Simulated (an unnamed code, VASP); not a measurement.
# Cross-check of Al32O47 (V_O) between VASP and the unnamed code

Wanted: the spread between two codes on one cell, functional and k mesh. The cell is taken from a series of runs on this material, whose earlier steps may have relaxed, scaled, displaced or heated it; both programs get it as it stands.

Method: plane waves, with VASP 6.6.1 beside it; PBEsol, in the unnamed code.

## 1. The structure

The cell holds 79 atoms: 32 Al and 47 O. Cell: a = 10.278 Å, b = 10.278 Å, c = 10.278 Å, α = 55.3°, β = 55.3°, γ = 55.3°. It derives from Al2O3 (Al2O3 (R-3c)). Nearest the centre at fractional (0.625, 0.278, 0.472): Al2 at 1.76 Å, Al17 at 1.76 Å, Al24 at 1.99 Å, Al23 at 1.99 Å, O40 at 2.51 Å, O79 at 2.51 Å, O42 at 2.62 Å, O65 at 2.62 Å.

Coordinates:

```xyz
79
Lattice="4.7733 2.7559 8.6752 -4.7733 2.7559 8.6752 0.0000 -5.5117 8.6752" Properties=species:S:1:pos:R:3 pbc="T T T"
Al   -0.0017   -0.0020    8.4461
Al    0.0852    0.0021   11.1394
Al    0.0007   -0.0014    1.9250
Al   -0.0194   -0.0100    4.5826
Al   -0.0016   -2.7587   12.7712
Al    0.0007   -2.7628   15.4272
Al    0.0046   -2.7587    6.2637
Al    0.0021   -2.7601    8.9169
Al   -2.3868    1.3780   12.7696
Al   -2.3863    1.3770   15.4265
Al   -2.3827    1.3693    6.2598
Al   -2.3791    1.3713    8.9209
Al   -2.3817   -1.3832   17.1041
Al   -2.3843   -1.3845   19.7606
Al   -2.3663   -1.3650   10.5980
Al   -2.3838   -1.3781   13.2557
Al    2.3443    1.3064   12.7165
Al    2.3912    1.3795   15.4098
Al    2.3843    1.3714    6.2633
Al    2.3919    1.3773    8.9180
Al    2.3893   -1.3776   17.1047
Al    2.3887   -1.3766   19.7615
Al    2.3976   -1.3922   10.5904
Al    2.3956   -1.3934   13.2654
Al    0.0076    2.7529   17.1039
Al    0.0053    2.7570   19.7599
Al    0.0026    2.7541   10.5997
Al    0.0022    2.7539   13.2562
Al    0.0065   -0.0042   21.4458
Al    0.0041   -0.0058   24.1023
Al   -0.0001   -0.0037   14.9379
Al    0.0089   -0.0001   17.5926
O     0.9250   -1.3809    5.4210
O     1.6566    0.1115    7.5932
O    -1.6653   -0.1244    5.4197
O     0.7289    1.4885    5.4184
O    -0.7261   -1.4958    7.5903
O    -0.9228    1.3746    7.5914
O     0.9308   -4.1335    9.7621
O     1.6592   -2.6265   11.9296
O    -1.6513   -2.8683    9.7596
O     0.7458   -1.2673    9.7596
O    -0.7303   -4.2488   11.9277
O    -0.9140   -1.3764   11.9321
O    -1.4442    0.0032    9.7610
O    -0.7265    1.4961   11.9310
O    -4.0410    1.2630    9.7577
O    -1.6534    2.8676    9.7587
O    -3.1132   -0.1129   11.9282
O    -3.3174    2.7552   11.9284
O    -1.4579   -2.7574   14.0982
O    -0.7251   -1.2675   16.2635
O    -4.0436   -1.4937   14.0938
O    -1.6570    0.1115   14.0987
O    -3.1134   -2.8728   16.2656
O    -3.3091   -0.0044   16.2661
O     3.3105   -0.0017    9.7675
O     4.0376    1.4824   11.9237
O     0.7420    1.2680    9.7606
O     3.1206    2.8699    9.7572
O     1.4563    2.7563   11.9249
O     3.3172   -2.7645   14.0974
O     4.0470   -1.2691   16.2650
O     0.7349   -1.4887   14.0883
O     3.1133    0.0996   14.0963
O     1.6602   -2.8698   16.2618
O     1.4638    0.0002   16.2627
O     0.9195    1.3705   14.0953
O     1.6597    2.8656   16.2645
O    -1.6560    2.6402   14.0986
O     0.7319    4.2448   14.0972
O    -0.7294    1.2623   16.2693
O    -0.9244    4.1292   16.2676
O     0.9302   -1.3784   18.4326
O     1.6613    0.1179   20.6027
O    -1.6491   -0.1200   18.4337
O     0.7351    1.4921   18.4375
O    -0.7308   -1.4878   20.6032
O    -0.9397    1.3848   20.6015
```

## 2. The unnamed code: single point, PBEsol, pair 1

The unnamed code runs on its PAW soft_1 files.

A single point takes one fixed geometry, so differences don't come from the geometry; what else differs is listed under the comparison.

The input, input.yaml:

```yaml
crystal:
  checkpoint: "../q0.relax.run"
  host: checkpoint
basis:
  ecutwfc: 420
  xc_grid: 2
hamiltonian:
  xc: pbesol
  pseudopotentials: { kind: paw, paw: { folder: soft_1 }, xc_functional: pbe }
kpoints:
  mp_grid: { grid: [1, 1, 1], shift: [0.25, 0.25, 0.25] }
scf:
  occupations: { method: fixed }
  max_iter: 60
output:
  forces: true
  charged_corrections:
    epsilon: [3.29, 3.29, 3.26]
    static_epsilon: [9.66, 9.66, 11.75]
    defect_position: [0.625, 0.277916, 0.472084]
  eigenvalues: true
checkpoint:
  write: "../q0.e420.run"
  compress: false
  write_wavefunctions: false
  write_every: 100000
```

Command:

```console
$ dft run input.yaml --threads 32 --pin off --max-ram 84787MiB --backend cuda --events-out ev --progress --plain --runs-dir out --max-vram 78GiB
```

Numbers of over 12 decimals in the logs are rounded to 6 here.

The program printed:

```text
Warning: at least one further symmetry operation maps every atom of the structure, as the run holds it, onto an atom to within 2.16e-5 (fractional), and is not used: no operation is sought that the atoms, as the run holds them, miss by more than 2.00e-5, twice crystal.symmetry.tolerance (1.0e-5). The run uses 1 unitary operations. The run imposes no operation that its atoms and lattice do not hold. Figures that only
crystal.checkpoint: the structure is that of <dir>, a `relax` run, at its step 5: its result, under pbesol at a charge of 0 e; 79 atoms read, 0 with a starting moment; no density is read with it (checkpoint.read); crystal.structure_sha256 for this input is
Engine: dft, aarch64-unknown-linux-gnu
Pseudopotentials: kind: paw
Pseudopotential: Al, paw, valence charge 3, recommended cutoff 420 eV (normal), soft_1/Al.paw
Pseudopotential: O, paw, valence charge 6, recommended cutoff 420 eV (normal), soft_1/O.paw
Functional definition: PBEsol
  exchange = pbesol_x
  correlation = pbesol_c
device memory: the entry about to start is reckoned to put 3.8 GiB on a device that reports 165.1 GiB free (of which the cap on the GPU budget leaves the run 78.0 GiB)
GPU FFT provider: cuFFT
GPU libraries: cuBLAS 13.8.1, cuFFT 12.4.0, cuSOLVER 12.3.2
GPU matrix products: emulated (plane waves: as basis.precision tells), large ones in fixed point in workspaces of 1.00 GiB
Crystal: 79 atoms, lattice volume = 684.717 Å³
Basis set: ecut = 420 eV, 13355 PW (Γ), exchange–correlation on 144×144×144 points (8 copies of the dense FFT grid, shifted against one another)
Bands: 268, of which v1, the nominal top of the filled ones, is band 189 counted from 1 (188 counted from 0)
Symmetry: 1 space group operations
Space group: P1 (ITA 1), of the structure as read, at distance tolerance 8.8e-5 Å
k-points: 1
Non-local potential: Al, projectors of the file, l = 0: 2, l = 1: 2, l = 2: 1
Non-local potential: O, projectors of the file, l = 0: 2, l = 1: 2, l = 2: 1
PAW form: soft (Blöchl's): semilocal exchange-correlation on the pseudo side does not see the compensation charge
PAW frozen core: Al, regenerated for the run's functional, and the local potential with it (the file was generated under x = pbe(κ = 0.804, μ = 0.219515), c = pbe(β = 0.066725))
PAW frozen core: O, regenerated for the run's functional, and the local potential with it (the file was generated under x = pbe(κ = 0.804, μ = 0.219515), c = pbe(β = 0.066725))
PAW one-centre angular grid: Al, 110 points (default); XC on 64 Gauss nodes
PAW one-centre angular grid: O, 110 points (default); XC on 64 Gauss nodes
Initial density: superposition of atomic densities (chi_scale 0.1, normalization cell, long waves kept (reshape's long-wave potential 0.20 eV rms))
Initial wavefunctions: pseudopotential atomic-orbital guess
GPU buffer pool allocated for 373248 grid points (all kernels)
GPU transforms: local potential and band sums: pruned to the plane-wave sphere, on 72×72×72
Functional: x = pbesol(κ = 0.804, μ = 0.123457), c = pbesol(β = 0.046)
SCF iter   1: F=—  HF=-43290.515916 eV  |Δ(HF+E_count)|=         —  Δρ=1.15e-1  dr2=8.71e1  Hψ=915
preconditioner: auto → Resta (q_TF=auto, 2.471 Å⁻¹)  ε∞=3.3  [insulator: Δε(μ)=4.481 eV  Ē_g=18.114 eV  n_scr=174 (ndim 8)  ℏωp=27.6 eV  f_vac=0.000  ε∞_Penn≈3.3]
SCF iter   2: F=—  HF=-43267.288255 eV  |Δ(HF+E_count)|=    2.32e1  Δρ=4.11e-2  dr2=5.94e0  Hψ=502
SCF iter   3: F=—  HF=-43266.033790 eV  |Δ(HF+E_count)|=    1.25e0  Δρ=2.03e-2  dr2=1.66e0  Hψ=254
automatic band count: iteration 3 solves 219 bands in place of 268: the levels show a gap, and the empty bands left out lie too high to hold charge; the band table lists the bands solved (type scf.n_extra_bands for more)
SCF iter   4: F=—  HF=-43265.744640 eV  |Δ(HF+E_count)|=   2.89e-1  Δρ=1.55e-3  dr2=9.82e-3  Hψ=383
SCF iter   5: F=—  HF=-43265.749572 eV  |Δ(HF+E_count)|=   4.93e-3  Δρ=1.02e-3  dr2=4.90e-3  Hψ=433
SCF iter   6: F=—  HF=-43265.749470 eV  |Δ(HF+E_count)|=   1.02e-4  Δρ=1.60e-4  dr2=1.61e-4  Hψ=374
SCF iter   7: F=—  HF=-43265.748831 eV  |Δ(HF+E_count)|=   6.39e-4  Δρ=4.88e-5  dr2=1.59e-5  Hψ=383
SCF iter   8: F=—  HF=-43265.750494 eV  |Δ(HF+E_count)|=   1.66e-3  Δρ=4.06e-5  dr2=7.81e-6  Hψ=383
SCF iter   9: F=-43265.750492 eV  HF=-43265.750492 eV  |Δ(HF+E_count)|=   1.83e-6  Δρ=4.30e-6  dr2=7.54e-8  Hψ=1397
SCF 1 converged in 9 iterations: F = -43265.750492 eV  dr2 = 7.54e-8
  greatest PAW one-centre occupation: 0.857 electrons in one spin orbital (limit 2), on the O atom at site 15 (counted from 0), in its partial waves of l = 0
SCF converged after 9 iterations
Free energy (F): -43265.750492 eV
Harris-Foulkes:  -43265.750492 eV  (|F-HF|=7.33e-9)
Internal energy: -43265.750492 eV  (E = F + TS)
E sigma→0 (E₀):  -43265.750492 eV
Fermi energy:    9.731891 eV
--- Per-component energies (eV) ---
  E_band       = 415.836834
  E_kinetic    = 8913.352905
  E_local      = -15737.628753  (includes V_loc(G=0)·N_el)
  E_nonlocal   = 2773.510513
  E_hartree    = 5983.011602
  E_xc         = -4605.692840
  E_vxc        = -5319.027265  (∫ρ·V_xc dr)
  E_paw        = -22020.232377  (= ΣΔE_a)
  E_vpaw       = -2180.428228  (= ΣTr[D̂ρ^β])
  E_aug_tail   = 0.037255  (compensation charges beyond the density's cutoff)
  E_ewald      = -18574.379779
  E_core_change = 2.270982  (= ΣΔE_core)
  E_smearing   = -0.000000  (= −TS)
  E_closure    = 0.000000  (closes the sum)
  Σ components = -43265.750492   (vs F -43265.750492, Δ=0.00e0)
--- Forces (eV/Å), atoms counted from 1 ---
  atom   1  Al    -0.00069036     0.00154982    -0.00098624
  atom   2  Al    -0.00352055     0.00122606    -0.00507437
  atom   3  Al    -0.00004680     0.00099171    -0.00141104
  atom   4  Al    -0.00107136    -0.00084116     0.00065126
  atom   5  O      0.00027864     0.00011589    -0.00091615
  atom   6  O     -0.00044986     0.00020169     0.00060069
  [... 73 more lines of this table ...]
  max |Σ_I F_I| component: 4.65e-6 eV/Å
--- Band table (eV) ---
  k-point 0: bands = ["-11.6264", "-11.1120", "-10.6793", "-10.6725", "-10.6440", "-10.6160", "-10.5847", "-10.5341", "-10.3954", "-10.3799", "-10.3157", "-10.2238", "-9.8499", "-9.8425", "-9.8267", "
```

It took 1.6 s on 1 × NVIDIA GB200 (shared by up to 2 runs) with 32 threads of Arm Neoverse V2, shared host; peak memory 1.2 GiB.

## 3. VASP: single point, PBEsol, pair 1

The same cell, functional and mesh now go to VASP, with its own data sets.

Lines of VASP's logs that name or quote its potential files are left out.

The input, INCAR:

```
SYSTEM = Al32O47
PREC = Accurate
ENCUT = 520
EDIFF = 1E-06
NELM = 120
ISMEAR = 0
SIGMA = 0.01
LREAL = Auto
ALGO = Normal
GGA = PS
NBANDS = 248
LORBIT = 11
LWAVE = .FALSE.
LCHARG = .FALSE.
ISIF = 2
ISYM = 0
LASPH = .TRUE.
GGA_COMPAT = .FALSE.
EFERMI = MIDGAP
NCORE = 2
```

The input, POSCAR:

```
Al32O47
1.0
    4.7733053288      2.7558691165      8.6752450671
   -4.7733053288      2.7558691165      8.6752450671
    0.0000000000     -5.5117382330      8.6752450671
Al O
32 47
Direct
    0.3242350000      0.3245850000      0.3247700000
    0.4370600000      0.4192200000      0.4277650000
    0.0739500000      0.0738050000      0.0741350000
    0.1734500000      0.1775050000      0.1772850000
    0.3237050000      0.3240450000      0.8243950000
    0.4257600000      0.4256050000      0.9269400000
    0.0743250000      0.0733550000      0.5743450000
    0.1759150000      0.1754750000      0.6764650000
    0.3239750000      0.8240050000      0.3239800000
    0.4260550000      0.9259750000      0.4261850000
    0.0737450000      0.5729150000      0.0749050000
    0.1764950000      0.6749150000      0.1769050000
    0.3240650000      0.8230300000      0.8245050000
    0.4257850000      0.9252900000      0.9267350000
    0.0767900000      0.5725350000      0.5723150000
    0.1762900000      0.6756850000      0.6760150000
    0.8131800000      0.3220550000      0.3306000000
    0.9260050000      0.4250500000      0.4252350000
    0.5733450000      0.0738450000      0.0747850000
    0.6765100000      0.1754050000      0.1760700000
    0.8241850000      0.3236350000      0.8238450000
    0.9262650000      0.4258400000      0.9258150000
    0.5738700000      0.0715800000      0.5753150000
    0.6763700000      0.1745050000      0.6782400000
    0.8244800000      0.8228800000      0.3242150000
    0.9265350000      0.9254250000      0.4257750000
    0.5741050000      0.5735700000      0.0741550000
    0.6761350000      0.6756650000      0.1762500000
    0.8244550000      0.8230850000      0.8245300000
    0.9261750000      0.9253150000      0.9267900000
    0.5737300000      0.5737500000      0.5744150000
    0.6768950000      0.6750350000      0.6759750000
    0.2216800000      0.0278900000      0.3753150000
    0.4720300000      0.1249750000      0.2782700000
    0.0262800000      0.3751550000      0.2232950000
    0.3745650000      0.2218650000      0.0281500000
    0.1251200000      0.2772450000      0.4725750000
    0.2781500000      0.4714850000      0.1254300000
    0.2226100000      0.0276150000      0.8750550000
    0.4733400000      0.1257350000      0.7760600000
    0.0285600000      0.3745050000      0.7219300000
    0.3764750000      0.2202350000      0.5282850000
    0.1248550000      0.2778450000      0.9722150000
    0.2794950000      0.4709750000      0.6249550000
    0.2239600000      0.5265250000      0.3746650000
    0.4728050000      0.6250150000      0.2774750000
    0.0280150000      0.8745950000      0.2221650000
    0.3751950000      0.7215750000      0.0281150000
    0.1253850000      0.7776050000      0.4719750000
    0.2774650000      0.9724550000      0.1250750000
    0.2222250000      0.5276550000      0.8752250000
    0.4722850000      0.6242000000      0.7782150000
    0.0276300000      0.8747650000      0.7222050000
    0.3748950000      0.7220350000      0.5282350000
    0.1251200000      0.7773650000      0.9724550000
    0.2781050000      0.9713650000      0.6255350000
    0.7219750000      0.0284300000      0.3755050000
    0.9707450000      0.1248650000      0.2788450000
    0.5294500000      0.3739950000      0.2216600000
    0.8753450000      0.2215850000      0.0277850000
    0.7774350000      0.4723450000      0.1248050000
    0.7219550000      0.0270150000      0.8760500000
    0.9721350000      0.1242850000      0.7784550000
    0.5282650000      0.3743150000      0.7213900000
    0.8737650000      0.2215350000      0.5295850000
    0.6251800000      0.2773750000      0.9719550000
    0.7782100000      0.4715500000      0.6248450000
    0.7207900000      0.5281600000      0.3758250000
    0.9720900000      0.6243900000      0.2783350000
    0.5279200000      0.8748550000      0.2223750000
    0.8750450000      0.7217050000      0.0282450000
    0.6250600000      0.7778650000      0.4724450000
    0.7779550000      0.9716050000      0.1256200000
    0.7223200000      0.5274450000      0.8749650000
    0.9727750000      0.6247450000      0.7773650000
    0.5282850000      0.8737700000      0.7228050000
    0.8756750000      0.7216700000      0.5279550000
    0.6251200000      0.7782150000      0.9716050000
    0.7769000000      0.9737600000      0.6240850000
```

The input, KPOINTS:

```
Points of the shifted mesh
1
Reciprocal
 0.2500000000  0.2500000000  0.2500000000 1
```

Potentials, in the order of the species: Al and O (PBE family, release 64).

Command:

```console
$ mpirun -np 8 vasp_std
```

The program printed:

```text
[banner, memory and clock lines left out]
running    8 mpi-ranks, on    1 nodes
[...]
|                                                                             |
|               ----> ADVICE to this user running VASP <----                  |
|                                                                             |
|     You enforced a specific xc type in the INCAR file but a different       |
|     [... a line on the potential file left out ...]
|     I HOPE YOU KNOW WHAT YOU ARE DOING!                                     |
|                                                                             |

 LDA part: xc-table for (Slater+PW92), standard interpolation
 POSCAR, INCAR and KPOINTS ok, starting setup
[...]
entering main loop
       N       E                     dE             d eps       ncg     rms          rms(c)
DAV:   1     0.195646575153E+04    0.19565E+04   -0.19956E+05   504   0.145E+03
DAV:   2    -0.532167445462E+03   -0.24886E+04   -0.24268E+04   584   0.316E+02
DAV:   3    -0.672608164672E+03   -0.14044E+03   -0.13977E+03   608   0.779E+01
DAV:   4    -0.674151567230E+03   -0.15434E+01   -0.15398E+01   584   0.890E+00
[...]
DAV:  13    -0.616996983024E+03    0.24354E-05   -0.11367E-04   592   0.311E-02    0.139E-02
DAV:  14    -0.616996982456E+03    0.56805E-06   -0.16179E-05   616   0.123E-02    0.595E-03
DAV:  15    -0.616996982518E+03   -0.61791E-07   -0.25465E-06   408   0.394E-03
   1 F= -.61699698E+03 E0= -.61699698E+03  d E =0.000000E+00
```

Hardware: 8 MPI ranks of AMD EPYC 7R43 (Zen 3), shared host.

From OUTCAR (step 3):

```text
  FREE ENERGIE OF THE ION-ELECTRON SYSTEM (eV)
  ---------------------------------------------------
  free  energy   TOTEN  =      -616.9969825182 eV

  energy  without entropy=     -616.9969825182  energy(sigma->0) =     -616.99698252
```

The run ends at a pressure of -0.24 GPa, with forces up to 0.012 eV/Å.

## 4. Side by side

Known differences besides the potentials themselves: fixed occupations in the unnamed code, narrow Gaussian smearing in VASP; the cutoff is 420 eV in the unnamed code and 520 eV in VASP (PREC = Accurate, projectors in real space); the unnamed code makes its cores anew for this functional, VASP keeps those of its PBE data sets. Total energies have different zeros and are not compared.

The two programs side by side:

```
              quantity  unnamed  VASP  difference
gap on the k mesh (eV)   4.129  4.146      -0.017
```

The largest component of a force difference here is 13 meV/Å. A gap on the mesh is an upper bound, since the band edges may lie between its points.

## 5. The unnamed code: single point, PBEsol, pair 2

A single point takes one fixed geometry, so differences don't come from the geometry; what else differs is listed under the comparison.

The cell is taken from a series of runs on this material, whose earlier steps may have relaxed, scaled, displaced or heated it; both programs get it as it stands.

input.yaml, the sections that differ from step 2:

```yaml
crystal:
  checkpoint: "../qp1_M1.relax.run"
  host: checkpoint
total_charge: 1
basis:
  ecutwfc: 750
  xc_grid: 2
magnetization:
  spin_polarized: true
  initial_magnetization: 1
  spin_locking: { lock_magnetization: hard }
checkpoint:
  write: "../qp1_M1.e750.run"
  compress: false
  write_wavefunctions: false
  write_every: 100000
# hamiltonian, kpoints, scf, output: as in step 2
```

Command:

```console
$ dft run input.yaml --threads 32 --pin off --max-ram 84787MiB --backend cuda --events-out ev --progress --plain --runs-dir out --max-vram 78GiB
```

The program printed:

```text
[...]
GPU FFT provider: cuFFT
GPU libraries: cuBLAS 13.8.1, cuFFT 12.4.0, cuSOLVER 12.3.2
[...]
Crystal: 79 atoms, lattice volume = 684.717 Å³
Basis set: ecut = 750 eV, 31857 PW (Γ), exchange–correlation on 192×192×192 points (8 copies of the dense FFT grid, shifted against one another)
[...]
E_corr1          = +0.717906  (monopole, q²α_M/2ε̄L, of the cell on which ε is isotropic)
  F Makov-Payne    = n/a  (the rows are of the electrons' constant alone; dft place-levels tells what screens the charge)
  no potential alignment in this run, which stands beside a crystal: run the host's input off dft write-host-input, and read the two finished runs by dft place-levels (neither reads a slab, a wire or a sheet, whose cell leaves a vacuum)
--- Band table (eV) ---
[...]
[key lines of the parts left out:]
SCF converged after 10 iterations
Magnetization: 1.0000 μB (189.0000 up, 188.0000 down)
Free energy (F): -43276.278357 eV
Fermi energy:    9.807380 (↑ 9.807380, ↓ 7.324270) eV
```

Elapsed: 1.9 s, on 1 × NVIDIA GB200 (shared by up to 2 runs) with 32 threads of Arm Neoverse V2, shared host; peak memory 1.3 GiB.

(Continued in part 2 of 2.)

[Lines on the potential files, build, host, timing and source positions are cut from VASP's logs without a mark.]

[Logs are printed without paths, hosts, clocks, repeated set-up lines and the standing remarks that a program may print on its own settings, such as how far it seeks lower states.]

[Hosts, paths, dates, database ids (printed as entryN), source tags and the programs' standing remarks are cut or masked in the printed files.]

[VASP runs that did not converge can be left out without a line of their own.]
